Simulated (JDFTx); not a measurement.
# CaHCl (P4/nmm) in JDFTx: relaxation of cell and atoms with r2SCAN

Aim: the relaxation of cell and atoms of CaHCl with r2SCAN.

All numbers are computed with JDFTx 1.7.0 (patched build); they aren't measurements. Logs are shortened: lines on timing, memory, paths and dates and some standing lists are left out, and cuts for length are marked. The log counts tension as positive stress, the text compression.

### Step 1. Starting point

It takes space group P4/nmm (No. 129, tetragonal). Conventional cell: a = 3.851 Å, b = 3.851 Å, c = 6.861 Å, α = 90.00°, β = 90.00°, γ = 90.00°. Ca (site symmetry 4mm) is surrounded by 4 H at 2.17 Å. Cl (site symmetry 4mm) has 4 H at 2.84 Å and 5 Ca at 2.93 to 3.09 Å as nearest neighbours. H (site symmetry -4m2) is surrounded by 4 Ca at 2.17 Å.

### Step 2. Relaxation of cell and atoms, r2SCAN

Contents of CaHCl.in:

```
lattice Tetragonal 7.2773353059 12.9654109411
coords-type Lattice
ion Ca     0.5000000000     0.0000000000     0.8540000000 1
ion Ca     0.0000000000     0.5000000000     0.1460000000 1
ion Cl     0.5000000000     0.0000000000     0.3050000000 1
ion Cl     0.0000000000     0.5000000000     0.6950000000 1
ion H      0.5000000000     0.5000000000     0.0000000000 1
ion H      0.0000000000     0.0000000000     0.0000000000 1

ion-species pseudo/Ca.upf
ion-species pseudo/Cl.upf
ion-species pseudo/H.upf
elec-cutoff 40 320
elec-ex-corr mgga-x-r2scan mgga-c-r2scan
kpoint-folding 3 3 2
elec-smearing Fermi 0.0018374661
elec-n-bands 25
electronic-SCF nIterations 100 energyDiffThreshold 1e-09
electronic-minimize nIterations 30 energyDiffThreshold 1e-7
forces-output-coords Cartesian
lattice-minimize nIterations 40 energyDiffThreshold 1e-6

dump-name run.$VAR
dump End Ecomponents EigStats BandEigs Kpoints Forces Stress
```

Potentials or basis: SG15-PBE-1.2 with smoothed tails.

Run with:

```console
> jdftx -c 2 -i CaHCl.in -o CaHCl.out
```

The log of the run:

```text
*************** JDFTx 1.7.0 (patched build) ***************

Input parsed successfully to the following command list (including defaults):
[... the input with its defaults ...]

---------- Setting up symmetries ----------

Found 16 point-group symmetries of the bravais lattice
Found 16 space-group symmetries with basis
Applied RMS atom displacement 0 bohrs to make symmetries exact.

---------- Initializing the Grid ----------
R =
[      7.27734            0            0  ]
[            0      7.27734            0  ]
[            0            0      12.9654  ]
unit cell volume = 686.643
G =
[   0.863391          0          0  ]
[          0   0.863391          0  ]
[          0          0   0.484611  ]
Minimum fftbox size, Smin = [  60  60  108  ]
Chosen fftbox size, S = [  60  60  108  ]

---------- Initializing tighter grid for wavefunction operations ----------
R =
[      7.27734            0            0  ]
[            0      7.27734            0  ]
[            0            0      12.9654  ]
unit cell volume = 686.643
G =
[   0.863391          0          0  ]
[          0   0.863391          0  ]
[          0          0   0.484611  ]
Minimum fftbox size, Smin = [  44  44  76  ]
Chosen fftbox size, S = [  48  48  80  ]

---------- Exchange Correlation functional ----------
Initialized LibXC exchange functional 'Re-regularized SCAN exchange by Furness et al'
Initialized LibXC correlation functional 'Re-regularized SCAN correlation by Furness et al'

---------- Setting up pseudopotentials ----------
Width of ionic core gaussian charges (only for fluid interactions / plotting) set to 0

Reading pseudopotential file 'pseudo/Ca.upf':
  'Ca' pseudopotential, 'PBE' functional
  Generated using ONCVPSP code by D. R. Hamann
  10 valence electrons, 0 orbitals, 6 projectors, 602 radial grid points, with lMax = 2
  Core radius for overlap checks: 2.06 bohrs.

Reading pseudopotential file 'pseudo/Cl.upf':
  'Cl' pseudopotential, 'PBE' functional
  Generated using ONCVPSP code by D. R. Hamann
  7 valence electrons, 0 orbitals, 4 projectors, 602 radial grid points, with lMax = 1
  Core radius for overlap checks: 2.06 bohrs.

Reading pseudopotential file 'pseudo/H.upf':
  'H' pseudopotential, 'PBE' functional
  Generated using ONCVPSP code by D. R. Hamann
  1 valence electrons, 0 orbitals, 2 projectors, 602 radial grid points, with lMax = 0
  Core radius for overlap checks: 1.01 bohrs.

Initialized 3 species with 6 total atoms.

Folded 1 k-points by 3x3x2 to 18 k-points.

---------- Setting up k-points, bands, fillings ----------
Reduced to 6 k-points under symmetry.
Computing the number of bands and number of electrons
Calculating initial fillings.
nElectrons:  36.000000   nBands: 25   nStates: 6

----- Setting up reduced wavefunction bases (one per k-point) -----
average nbasis = 8292.056 , ideal nbasis = 8296.884
[... 144 lines left out ...]

LatticeMinimize: Iter:   0  F: -105.546806275510377  |grad|_K:  3.955e-02

-------- Electronic minimization -----------
Will mix electronic and kinetic density at each iteration.
	FillingsUpdate:  mu: +0.298825606  nElectrons: 36.000000
	FillingsUpdate:  mu: +0.300000000  nElectrons: 36.000000
SCF: Cycle:  0   F: -105.526985403222241   dF: +4.691e-04   |Residual|: 2.659e-01   |deigs|: 1.571e-03
	FillingsUpdate:  mu: +0.300000000  nElectrons: 36.000000
SCF: Cycle:  1   F: -105.541495418368356   dF: -1.451e-02   |Residual|: 9.496e-02   |deigs|: 2.752e-03
	FillingsUpdate:  mu: +0.299828469  nElectrons: 36.000000
SCF: Cycle:  2   F: -105.547542830185080   dF: -6.047e-03   |Residual|: 3.775e-02   |deigs|: 2.818e-03
	FillingsUpdate:  mu: +0.298568901  nElectrons: 36.000000
SCF: Cycle:  3   F: -105.547823829820828   dF: -2.810e-04   |Residual|: 2.004e-02   |deigs|: 1.609e-03
	FillingsUpdate:  mu: +0.297473879  nElectrons: 36.000000
SCF: Cycle:  4   F: -105.548301259131790   dF: -4.774e-04   |Residual|: 5.539e-03   |deigs|: 1.752e-03
	FillingsUpdate:  mu: +0.296960294  nElectrons: 36.000000
SCF: Cycle:  5   F: -105.548318192518209   dF: -1.693e-05   |Residual|: 1.871e-03   |deigs|: 7.292e-04
	FillingsUpdate:  mu: +0.296864596  nElectrons: 36.000000
[... 744 lines left out ...]
# Energy components:
   Eewald =      -78.6607696231154989
       EH =       20.6496123763578261
     Eloc =      -65.9223233162433075
      Enl =       -2.3852249107929180
      Exc =      -17.0412031293871671
       KE =       37.7928178351681154
-------------------------------------
     Etot =     -105.5670907680129460
       TS =        0.0000000000000036
-------------------------------------
        F =     -105.5670907680129460

LatticeMinimize: Iter:  11  F: -105.567090768012946  |grad|_K:  3.091e-04  alpha:  2.010e-01  linmin: -4.391e-03
LatticeMinimize: 	Bad step direction: g.d > 0.
LatticeMinimize: 	Undoing step.

-------- Electronic minimization -----------
Will mix electronic and kinetic density at each iteration.
	FillingsUpdate:  mu: +0.286563606  nElectrons: 36.000000
	FillingsUpdate:  mu: +0.286563617  nElectrons: 36.000000
SCF: Cycle:  0   F: -105.567090768119641   dF: -1.067e-10   |Residual|: 1.278e-06   |deigs|: 3.602e-08
	FillingsUpdate:  mu: +0.286563616  nElectrons: 36.000000
SCF: Cycle:  1   F: -105.567090768308191   dF: -1.885e-10   |Residual|: 3.071e-06   |deigs|: 1.195e-07
SCF: Converged (|Delta E|<1.000000e-09 for 2 iters).

Setting wave functions to eigenvectors of Hamiltonian
LatticeMinimize: 	Step failed: resetting history.
# Lattice vectors:
R =
[       7.2099            0            0  ]
[            0       7.2099            0  ]
[            0            0      12.9852  ]
unit cell volume = 675.002
[... 27 lines left out ...]
# Energy components:
   Eewald =      -78.6607696231154989
       EH =       20.6496168094857211
     Eloc =      -65.9223271943939153
      Enl =       -2.3852285298671880
      Exc =      -17.0412031850872552
       KE =       37.7928209546699634
-------------------------------------
     Etot =     -105.5670907683081907
       TS =        0.0000000000000036
-------------------------------------
        F =     -105.5670907683081907

LatticeMinimize: Iter:  12  F: -105.567090768308191  |grad|_K:  3.108e-04

-------- Electronic minimization -----------
Will mix electronic and kinetic density at each iteration.
	FillingsUpdate:  mu: +0.286563616  nElectrons: 36.000000
	FillingsUpdate:  mu: +0.286556777  nElectrons: 36.000000
SCF: Cycle:  0   F: -105.567090709143358   dF: -4.754e-08   |Residual|: 3.955e-04   |deigs|: 7.252e-08
	FillingsUpdate:  mu: +0.286555630  nElectrons: 36.000000
SCF: Cycle:  1   F: -105.567090814910102   dF: -1.058e-07   |Residual|: 2.248e-04   |deigs|: 1.021e-05
	FillingsUpdate:  mu: +0.286553754  nElectrons: 36.000000
[... 3 further cycles ...]
SCF: Cycle:  5   F: -105.567090862183179   dF: -1.383e-10   |Residual|: 1.012e-05   |deigs|: 5.988e-07
	FillingsUpdate:  mu: +0.286551794  nElectrons: 36.000000
SCF: Cycle:  6   F: -105.567090862211387   dF: -2.821e-11   |Residual|: 5.027e-06   |deigs|: 7.047e-07
SCF: Converged (|Delta E|<1.000000e-09 for 2 iters).
[... 115 lines left out ...]
# Energy components:
   Eewald =      -78.6468028281311291
       EH =       20.6556978951886414
     Eloc =      -65.9415208441292293
      Enl =       -2.3851286566150800
      Exc =      -17.0406823905022691
       KE =       37.7913450961563342
-------------------------------------
     Etot =     -105.5670917280327501
       TS =        0.0000000000000036
-------------------------------------
        F =     -105.5670917280327501

LatticeMinimize: Iter:  14  F: -105.567091728032750  |grad|_K:  1.447e-04  alpha:  1.000e+00  linmin: -2.321e-01
LatticeMinimize: Converged (|Delta F|<1.000000e-06 for 2 iters).

Dumping 'run.eigStats' ...
	eMin: -1.319985 at state 0 ( [ +0.000000 +0.000000 +0.000000 ] spin 0 )
	HOMO: +0.177788 at state 1 ( [ +0.000000 +0.000000 +0.500000 ] spin 0 )
	mu  : +0.286391
	LUMO: +0.338066 at state 1 ( [ +0.000000 +0.000000 +0.500000 ] spin 0 )
	eMax: +0.455434 at state 1 ( [ +0.000000 +0.000000 +0.500000 ] spin 0 )
	HOMO-LUMO gap: +0.160278
	Optical gap  : +0.160278 at state 1 ( [ +0.000000 +0.000000 +0.500000 ] spin 0 )
Done!
[note: mu as printed may lie anywhere between the filled and the empty levels]
```

It took 47 min on 2 threads of Arm Neoverse V1, shared host; peak memory 0.27 GiB.

Results:

```
Free energy                            : -2872.6269 eV
Relaxed volume                         : 16.68 Å³/atom
Relaxed cell                           : a = 3.816 Å, b = 3.816 Å, c = 6.874 Å, α = 90.00°, β = 90.00°, γ = 90.00°
Space group after relaxing (to 0.05 Å) : P4/nmm (No. 129)
Energy gained by relaxing              : 92.0 meV/atom
Ionic steps                            : 15
Pressure after relaxing                : 0.0 GPa
Band gap on the k mesh                 : 4.36 eV, direct
```

The path:
```
step  energy change (eV)  largest force (eV/Å)  pressure (GPa)  volume (Å³)
   1              0.0000                1.2232            3.35       101.75
   2             -0.1161                0.9892            2.36       102.67
   3             -0.2652                0.7641            1.30       103.26
   4             -0.3876                0.5937            0.92       102.63
   5             -0.4750                0.4250            0.84       101.61
   6             -0.5281                0.2174            0.41       101.41
   7             -0.5448                0.0112            0.12       101.12
   8             -0.5462                0.0127           -0.05       101.32
   9             -0.5474                0.0175            0.00       101.08
  10             -0.5507                0.0273            0.13       100.31
  11             -0.5519                0.0221            0.12        99.92
  12             -0.5520                0.0069            0.04       100.03
  13             -0.5520                0.0071            0.04       100.03
  14             -0.5520                0.0052            0.04       100.04
  15             -0.5520                0.0007            0.02       100.08
```

Final structure:
```cif
data_structure
_symmetry_space_group_name_H-M 'P 1'
_symmetry_Int_Tables_number 1
_cell_length_a 3.8156
_cell_length_b 3.8156
_cell_length_c 6.8744
_cell_angle_alpha 90.000
_cell_angle_beta 90.000
_cell_angle_gamma 90.000
_cell_volume 100.08
loop_
_atom_site_label
_atom_site_type_symbol
_atom_site_fract_x
_atom_site_fract_y
_atom_site_fract_z
_atom_site_occupancy
Ca1 Ca 0.50000 0.00000 0.80781 1
Ca2 Ca 0.00000 0.50000 0.19219 1
Cl1 Cl 0.50000 0.00000 0.34775 1
Cl2 Cl 0.00000 0.50000 0.65225 1
H1 H 0.50000 0.50000 0.00000 1
H2 H 0.00000 0.00000 0.00000 1
```

Caveat: the k mesh is coarse (spacing up to 0.54 Å⁻¹), so the values aren't converged; meta-GGA forces are noisy on this grid; the potentials were made for another functional, which shifts forces and pressure; an odd mesh through Γ misses points on the zone boundary, where band edges often lie.
